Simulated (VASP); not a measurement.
# MnS2 (Hauerite) (Pa-3) in VASP: reference runs

Aim: a first look at MnS2 (Hauerite) with PBE, on the cell as given.

All numbers are computed with VASP 6.6.1; they aren't measurements. Logs are shortened: lines on timing, memory, paths and dates and some standing lists are left out, and cuts for length are marked.

### 1 Starting point

Symmetry: Pa-3, No. 205, cubic system. Conventional cell: a = 6.097 Å, b = 6.097 Å, c = 6.097 Å, α = 90.00°, β = 90.00°, γ = 90.00°. Mn (site symmetry -3) has 6 S at 2.59 Å as nearest neighbours. S (site symmetry 3) has 1 S at 2.09 Å as nearest neighbours.

### 2 Single point, PBE, collinear spin, ferromagnetic start

Contents of INCAR:

```
SYSTEM = MnS2
PREC     = Accurate       ! precision mode
ENCUT    = 520            ! plane-wave cutoff, eV
EDIFF    = 1E-7           ! SCF threshold, eV
ISMEAR   = -1             ! smearing method
SIGMA    = 0.05           ! smearing width, eV
LREAL    = .FALSE.        ! projectors in reciprocal space
LASPH    = .TRUE.         ! aspherical terms in the spheres
NELM     = 120            ! most SCF steps
ALGO     = Normal         ! electronic algorithm
ISIF     = 2              ! what is computed and relaxed
LWAVE    = .FALSE.        ! write WAVECAR
LCHARG   = .FALSE.        ! write CHGCAR
ISPIN    = 2              ! spin polarisation
MAGMOM   = 4 4 4 4 0 0 0 0 0 0 0 0 ! initial moments
LORBIT   = 11             ! projections on sites
LMAXMIX  = 4              ! l up to which the mixer works
GGA      = PE             ! functional
NBANDS   = 66             ! bands
```

Contents of KPOINTS:

```
regular mesh
0
G
  5 5 5
  0 0 0
```

Contents of POSCAR:

```
MnS2
1.0
    6.0970000000      0.0000000000      0.0000000000
    0.0000000000      6.0970000000      0.0000000000
    0.0000000000      0.0000000000      6.0970000000
Mn S
4 8
Direct
    0.0000000000      0.5000000000      0.5000000000
    0.5000000000      0.5000000000      0.0000000000
    0.5000000000      0.0000000000      0.5000000000
    0.0000000000      0.0000000000      0.0000000000
    0.4012000000      0.0988000000      0.9012000000
    0.0988000000      0.9012000000      0.4012000000
    0.9012000000      0.4012000000      0.0988000000
    0.5988000000      0.5988000000      0.5988000000
    0.5988000000      0.9012000000      0.0988000000
    0.9012000000      0.0988000000      0.5988000000
    0.0988000000      0.5988000000      0.9012000000
    0.4012000000      0.4012000000      0.4012000000
```

Potentials or basis: VASP PAW PBE potentials, release 64 (Mn_pv, S).

On the command line:

```
cat potpaw_PBE.64/Mn_pv/POTCAR potpaw_PBE.64/S/POTCAR > POTCAR
mpirun -np 1 vasp_std > vasp.out
```

OUTCAR:

```text
SYSTEM = MnS2
   PREC = Accurate
   ENCUT = 520
   EDIFF = 1E-7
   ISMEAR = -1
   LREAL = .FALSE.
   LASPH = .TRUE.
   NELM = 120
   ISIF = 2
   ISPIN = 2
   LORBIT = 11
   GGA = PE

 ion  position               nearest neighbor table
   1  0.000  0.500  0.500-   6 2.59   7 2.59   8 2.59  10 2.59  11 2.59  12 2.59
   2  0.500  0.500  0.000-   5 2.59   7 2.59   8 2.59   9 2.59  11 2.59  12 2.59
   3  0.500  0.000  0.500-   5 2.59   6 2.59   8 2.59   9 2.59  10 2.59  12 2.59
   4  0.000  0.000  0.000-   5 2.59   6 2.59   7 2.59   9 2.59  10 2.59  11 2.59
   5  0.401  0.099  0.901-   9 2.09   3 2.59   4 2.59   2 2.59
   6  0.099  0.901  0.401-  10 2.09   3 2.59   4 2.59   1 2.59
   7  0.901  0.401  0.099-  11 2.09   2 2.59   4 2.59   1 2.59
   8  0.599  0.599  0.599-  12 2.09   2 2.59   3 2.59   1 2.59
   9  0.599  0.901  0.099-   5 2.09   3 2.59   4 2.59   2 2.59
  10  0.901  0.099  0.599-   6 2.09   3 2.59   4 2.59   1 2.59
  11  0.099  0.599  0.901-   7 2.09   2 2.59   4 2.59   1 2.59
  12  0.401  0.401  0.401-   8 2.09   2 2.59   3 2.59   1 2.59

  LATTYP: Found a simple cubic cell.
 ALAT       =     6.0970000000

  Lattice vectors:

 A1 = (   6.0970000000,   0.0000000000,   0.0000000000)
 A2 = (   0.0000000000,   6.0970000000,   0.0000000000)
 A3 = (   0.0000000000,   0.0000000000,   6.0970000000)

Analysis of symmetry for initial positions (statically):
=====================================================================
 Subroutine PRICEL returns:
 Original cell was already a primitive cell.

 Routine SETGRP: Setting up the symmetry group for a
 simple cubic supercell.

 Subroutine GETGRP returns: Found 24 space group operations
 (whereof  6 operations were pure point group operations)
 out of a pool of 48 trial point group operations.

The static configuration has the point symmetry S_6 .
 The point group associated with its full space group is T_h .

Analysis of symmetry for dynamics (positions and initial velocities):
=====================================================================
 Subroutine PRICEL returns:
 Original cell was already a primitive cell.

 Routine SETGRP: Setting up the symmetry group for a
 simple cubic supercell.

 Subroutine GETGRP returns: Found 24 space group operations
 (whereof  6 operations were pure point group operations)
 out of a pool of 48 trial point group operations.

The dynamic configuration has the point symmetry S_6 .
 The point group associated with its full space group is T_h .

Analysis of structural, dynamic, and magnetic symmetry:
=====================================================================
 Subroutine PRICEL returns:
 Original cell was already a primitive cell.

 Routine SETGRP: Setting up the symmetry group for a
 simple cubic supercell.

 Subroutine GETGRP returns: Found 24 space group operations
 (whereof  6 operations were pure point group operations)
 out of a pool of 48 trial point group operations.

The overall configuration has the point symmetry S_6 .
 The point group associated with its full space group is T_h .

 Subroutine INISYM returns: Found 24 space group operations
 (whereof  6 operations are pure point group operations),
 and found     1 'primitive' translations

----------------------------------------------------------------------------------------

                                     Primitive cell

  volume of cell :     226.6463

  direct lattice vectors                    reciprocal lattice vectors
     6.097000000  0.000000000  0.000000000     0.164015089  0.000000000  0.000000000
     0.000000000  6.097000000  0.000000000     0.000000000  0.164015089  0.000000000
     0.000000000  0.000000000  6.097000000     0.000000000  0.000000000  0.164015089

  length of vectors
     6.097000000  6.097000000  6.097000000     0.164015089  0.164015089  0.164015089

  position of ions in fractional coordinates (direct lattice)
     0.000000000  0.500000000  0.500000000
     0.500000000  0.500000000  0.000000000
     0.500000000  0.000000000  0.500000000
     0.000000000  0.000000000  0.000000000
     0.401200000  0.098800000  0.901200000
     0.098800000  0.901200000  0.401200000
     0.901200000  0.401200000  0.098800000
     0.598800000  0.598800000  0.598800000
     0.598800000  0.901200000  0.098800000
     0.901200000  0.098800000  0.598800000
     0.098800000  0.598800000  0.901200000
     0.401200000  0.401200000  0.401200000

  ion indices of the primitive-cell ions
   primitive index   ion index
[... 73 lines left out ...]
   NSW    =      0    number of steps for IOM
   IBRION =     -1    ionic relax: 0-MD 1-quasi-New 2-CG
   NFREE  =      0    steps in history (QN), initial steepest desc. (CG)
   ISIF   =      2    stress and relaxation
   ISYM   =      2    0-nonsym 1-usesym 2-fastsym
   POTIM  = 0.5000    time-step for ionic-motion
   TEBEG  =    0.0;   TEEND  =   0.0 temperature during run
   PSTRESS=    0.0 pullay stress
   NELECT =     100.0000    total number of electrons
   NUPDOWN=      -1.0000    fix difference up-down
   EMIN   =  10.00;   EMAX   =-10.00  energy-range for DOS
   EFERMI =   0.00;   METHOD = LEGACY
   ISMEAR =    -1;   SIGMA  =   0.05  broadening in eV -4-tet -1-fermi 0-gaus
   EFERMI_NEDOS =   21; number of points for ismear=-14 and -15
   IALGO  =     38    algorithm
   IMIX   =      4    mixing-type and parameters
     AMIX     =   0.40;   BMIX     =  1.00
     AMIX_MAG =   1.60;   BMIX_MAG =  1.00
  volume/ion in A,a.u.               =      18.89       127.46
  Fermi-wavevector in a.u.,A,eV,Ry     =   1.246308  2.355180 21.133699  1.553283
  Thomas-Fermi vector in A             =   2.380491
   LORBIT       =     11    0 simple, 1 ext, 2 COOP (PROOUT), +10 PAW based schemes
   GGA     = PE    functional components
   LHFCALC =     F    Hartree Fock is set to
   AEXX    =    0.0000 exact exchange contribution
   IVDW    =     0    specifies the selected vdW correction
   LEPSILON=     F    determine dielectric tensor
   LRPA    =     F    only Hartree local field effects (RPA)
 spin polarized calculation
  energy-cutoff  :      520.00
  volume of cell :      226.65
 maximum number of plane-waves:      6114
 NGX is ok and might be reduce to    48
   NGX = 23   NGY = 23   NGZ = 23

 number of electron     100.0000099 magnetization      19.4661819

 Free energy of the ion-electron system (eV)
  ---------------------------------------------------
  ext. energy  EPLUGINS =         0.00000000
  ---------------------------------------------------
  free energy    TOTEN  =       -72.46856766 eV

  energy without entropy =      -72.41545936  energy(sigma->0) =      -72.44201351

 E-fermi :   6.3192     XC(G=0): -10.1119

 val. band max:        6.3184947204   @ k =   0.2000   0.0000   0.0000
 cond. band min:       6.3261467381   @ k =   0.0000   0.0000   0.0000
 fundamental gap:      0.0076520177
 Fermi energy:         6.3192423089

 spin component 1

 k-point     1 :       0.0000    0.0000    0.0000
  band No.  band energies     occupation
      1     -44.6024      1.00000
      2     -44.6023      1.00000
      3     -44.6023      1.00000
      4     -44.6023      1.00000
      5     -44.5884      1.00000
      6     -44.5884      1.00000
[... 704 lines left out ...]
     61       8.0297      0.00000
     62       8.1994      0.00000
 Fermi energy:         6.3192423089

 spin component 2

 k-point     1 :       0.0000    0.0000    0.0000
  band No.  band energies     occupation
      1     -40.0173      1.00000
      2     -40.0173      1.00000
      3     -40.0173      1.00000
      4     -40.0166      1.00000
      5     -40.0166      1.00000
      6     -40.0164      1.00000
[... 704 lines left out ...]
     61       8.9558      0.00000
     62       9.1068      0.00000
 [bands above 62 left out]

------------------------ aborting loop because EDIFF is reached ----------------------------------------

  FORCE on cell =-STRESS in cart. coord.  units (eV):
  Direction    XX          YY          ZZ          XY          YZ          ZX
  --------------------------------------------------------------------------------------
  -------------------------------------------------------------------------------------
  Total        0.1123024      0.1123024      0.1123024      0.0000000      0.0000000     -0.0000000
  in kB        0.7938728      0.7938728      0.7938728      0.0000000      0.0000000     -0.0000000
  external PRESSURE =       0.7938728 kB  Pullay stress =       0.0000000 kB

 VOLUME and BASIS-vectors are now :
 -----------------------------------------------------------------------------
  energy-cutoff  :      520.00
  volume of cell :      226.65
      direct lattice vectors                 reciprocal lattice vectors
     6.097000000  0.000000000  0.000000000     0.164015089  0.000000000  0.000000000
     0.000000000  6.097000000  0.000000000     0.000000000  0.164015089  0.000000000
     0.000000000  0.000000000  6.097000000     0.000000000  0.000000000  0.164015089

 POSITION                                       TOTAL-FORCE (eV/Angst)
 -----------------------------------------------------------------------------------
      0.00000      3.04850      3.04850        -0.000000     -0.000000      0.000000
      3.04850      3.04850      0.00000        -0.000000     -0.000000      0.000000
      3.04850      0.00000      3.04850        -0.000000     -0.000000      0.000000
      0.00000      0.00000      0.00000        -0.000000     -0.000000      0.000000
      2.44612      0.60238      5.49462        -0.127016      0.127016     -0.127016
      0.60238      5.49462      2.44612         0.127016     -0.127016     -0.127016
      5.49462      2.44612      0.60238        -0.127016     -0.127016      0.127016
      3.65088      3.65088      3.65088         0.127016      0.127016      0.127016
      3.65088      5.49462      0.60238         0.127016     -0.127016      0.127016
      5.49462      0.60238      3.65088        -0.127016      0.127016      0.127016
      0.60238      3.65088      5.49462         0.127016      0.127016     -0.127016
      2.44612      2.44612      2.44612        -0.127016     -0.127016     -0.127016
 -----------------------------------------------------------------------------------
    total drift:                                0.000000     -0.000000     -0.000000

  FREE ENERGIE OF THE ION-ELECTRON SYSTEM (eV)
  ---------------------------------------------------
  free  energy   TOTEN  =       -72.4685676634 eV

  energy  without entropy=      -72.4154593568  energy(sigma->0) =      -72.44201351

 total charge

# of ion       s       p       d       tot
------------------------------------------
    1        0.228   6.181   4.910  11.319
    2        0.228   6.181   4.910  11.319
    3        0.228   6.181   4.910  11.319
    4        0.228   6.181   4.910  11.319
    5        1.343   2.339   0.000   3.683
    6        1.343   2.339   0.000   3.683
    7        1.343   2.339   0.000   3.683
    8        1.343   2.339   0.000   3.683
    9        1.343   2.339   0.000   3.683
   10        1.343   2.339   0.000   3.683
   11        1.343   2.339   0.000   3.683
   12        1.343   2.339   0.000   3.683
--------------------------------------------------
tot         11.659  43.439  19.641  74.739

 magnetization (x)

# of ion       s       p       d       tot
------------------------------------------
    1        0.036   0.036   4.216   4.288
    2        0.036   0.036   4.216   4.288
    3        0.036   0.036   4.216   4.288
    4        0.036   0.036   4.216   4.288
    5        0.016   0.059   0.000   0.075
    6        0.016   0.059   0.000   0.075
    7        0.016   0.059   0.000   0.075
    8        0.016   0.059   0.000   0.075
    9        0.016   0.059   0.000   0.075
   10        0.016   0.059   0.000   0.075
   11        0.016   0.059   0.000   0.075
   12        0.016   0.059   0.000   0.075
--------------------------------------------------
tot          0.274   0.615  16.863  17.753
```

Run time: 8.5 min. Hardware: 1 thread of AMD EPYC 7R43 (Zen 3), shared host; peak memory 0.5 GiB.

What came out:

```
Free energy                                           : -72.4686 eV
Pressure                                              : 0.1 GPa
Largest force                                         : 0.220 eV/Å
Band gap on the k mesh                                : none (metal or under the smearing width)
Net moment                                            : 19.47 μB per cell
Site moments                                          : Mn +4.29; S +0.07 μB
Valence electrons inside the program's atomic spheres : Mn 11.32; S 3.68
```

Forces in eV/Å, atoms in the order of the input:
```
Mn   0.000  0.000  0.000
Mn   0.000  0.000  0.000
Mn   0.000  0.000  0.000
Mn   0.000  0.000  0.000
S   -0.127  0.127 -0.127
S    0.127 -0.127 -0.127
S   -0.127 -0.127  0.127
S    0.127  0.127  0.127
S    0.127 -0.127  0.127
S   -0.127  0.127  0.127
S    0.127  0.127 -0.127
S   -0.127 -0.127 -0.127
```

Caveat: semilocal functionals often make such compounds metallic where correlation or magnetic order opens a gap, which also shifts bond lengths; only a ferromagnetic start was run, and an antiferromagnetic order may lie lower in energy. With open d or f shells a metallic result of PBE can be an artefact of self-interaction; +U or a hybrid may open a gap.
